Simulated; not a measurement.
**Mg2Ge: the effect of functional**

Mg2Ge:

```
Ge Mg
1.0
     0.00000    3.23097    3.23097
     3.23097    0.00000    3.23097
     3.23097    3.23097    0.00000
Ge Mg
1 2
Direct
  0.00000 0.00000 0.00000
  0.75000 0.75000 0.75000
  0.25000 0.25000 0.25000
```

The cell isn't the ideal one: volume scaled by 1.04.

Alike in all runs:

```yaml
Program: an electronic-structure code
Task: single point
Potentials_or_basis: built-in PAW
k_mesh: 7 × 7 × 7
Occupations: fermi-dirac, width 0.05 eV
Spin: no spin polarisation
```

```csv
functional,cutoff,gap on the mesh (eV),pressure (GPa)
r2SCAN,500 eV (not typed: the program's choice for these potentials),0.61,-2.3
LDA,420 eV (not typed: the program's choice for these potentials),?,?
PBEsol,420 eV (not typed: the program's choice for these potentials),0.25,-2.2
```

Problem. What does the run with functional LDA give?

Solution. gap on the mesh 0.30 eV; pressure -4.0 GPa.

Caveats: odd divisions of the mesh miss points on the zone boundary, where band edges often lie, so the gap on the mesh can be too wide; the PAW data sets come from PBE, with cores solved anew for the run's functional, which leaves a small shift of forces and pressure.

A k mesh can miss the band edges.

Runs at the PBE level aren't shown here.

Wall-clock times with 3 atoms in the input: LDA single point, 1.4 s; PBEsol single point, 1.5 s; r2SCAN single point, 4.4 s. They ran on 2 threads of Arm Neoverse N1. Launch command: `dft run input.yaml --threads 2 --pin off --max-ram 5632MiB --backend cpu --events-out ev --progress --plain --runs-dir out`. This isn't a like-for-like benchmark. The hosts were shared with other jobs. The program was a development build.
